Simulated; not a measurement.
**NaInO2 (R-3m), stationary points along a deformation path**

Computed with an electronic-structure code, DFT PBEsol, scalar-relativistic, plane waves, PAW. Settings: plane waves to 420 eV, k-mesh 12×12×12 (Γ-centred), Gaussian smearing 0.05 eV. No spin polarisation. Energies are free energies at this smearing, counted from the undisturbed cell; pressure is positive in compression.

The undisturbed cell (as given, not relaxed at this level; it stands at 0.1 GPa, and it needn't be the usual structure):

```xyz
4
Lattice="1.6229 0.9370 5.4261 -1.6229 0.9370 5.4261 0.0000 -1.8739 5.4261" Properties=species:S:1:pos:R:3 pbc="T T T"
Na    0.0000    0.0000    8.1392
In    0.0000    0.0000    0.0000
O     0.0000    0.0000   12.0207
O     0.0000    0.0000    4.2577
```

At fixed volume and fractional coordinates, lengths along (0.000, 0.000, 1.000) are scaled against those across it; ρ is that ratio over its starting value. V = 12.376 Å³/atom. Δσ is the stress along the axis less the mean stress across it (compression positive).

| ρ | ΔE (meV/atom) | Δσ (GPa) | space group |
| --- | --- | --- | --- |
| 0.800 | 148.2 | 21.72 | R-3m |
| 0.850 | 85.8 | 18.01 | R-3m |
| 0.920 | 26.1 | 10.91 | R-3m |
| 0.960 | 7.3 | 6.07 | R-3m |
| 1.000 | 0.0 | 0.79 | R-3m |
| 1.050 | 6.8 | -6.31 | R-3m |
| 1.100 | 30.8 | -13.86 | R-3m |
| 1.200 | 127.9 | -29.92 | R-3m |
| 1.300 | 285.4 | -46.80 | R-3m |

Question: How does the stress give the slope of the energy, and where is the energy stationary?

Answer: Along the path d ln(length) is 2/3 d ln ρ on the axis and −1/3 d ln ρ across it, so dE/d ln ρ = −(2/3) V Δσ: the energy falls with ρ where Δσ is positive. Δσ vanishes or changes sign between ρ = 1.000 and 1.050, a minimum (near 1.01 by linear interpolation). Pairs of stationary points between two samples would go unseen, and could change a minimum read from distant neighbours into a maximum.

Question: Integrate that slope from ρ = 1 to 1.200 by the trapezoid rule.

Answer: With V/N in Å³ and 1 eV/Å³ = 160.2 GPa the slopes at ρ = 1.000, 1.050, 1.100, 1.200 are -41, 325, 714, 1541 meV/atom per unit of ln ρ. The steps add 6.9 + 24.2 + 98.1 = 129.2 meV/atom, against 127.9 from the energies; the trapezoid rule misses the curvature of the slope within each step.

Forces appear on the atoms along this scan, and letting them relax would lower the energy and soften the response.

Time and hardware: 9 of the runs behind this (PBEsol single point; inputs of 4 atoms) took 3.2 to 3.5 s of wall time each (median 3.3 s), on one thread (processor not recorded). The program was a development build.
